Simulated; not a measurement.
SrCd, 2 atoms in the cell. Symmetry: Pm-3m, No. 221, cubic system. Conventional cell: a = 4.003 Å, b = 4.003 Å, c = 4.003 Å, α = 90.00°, β = 90.00°, γ = 90.00°. Cd (site symmetry m-3m) is surrounded by 8 Sr at 3.47 Å. Sr (site symmetry m-3m) is surrounded by 8 Cd at 3.47 Å. 

```yaml
Program: an electronic-structure code
Task: relaxation of cell and atoms
Functional: BLYP
Potentials_or_basis: built-in PAW
Cutoff: "420 eV (not typed: the program's choice for these potentials)"
k_mesh: 7 × 7 × 7
Occupations: fermi-dirac, width 0.05 eV
Spin: no spin polarisation
```

Potentials or basis: built-in PAW.

The run is started by

```console
$ dft run input.yaml --threads 2 --pin off --max-ram 5632MiB --backend cpu --events-out ev --progress --plain --runs-dir out
```

Hardware: 2 threads of Arm Neoverse V2, with other jobs on the host.

Estimate the wall time of this run.

Run time: 4.7 s on 2 threads of Arm Neoverse V2 (shared host), peak memory 0.33 GiB. Counts: scf iterations 30, plane waves 1365, k points 20, bands 19, ion steps 5.
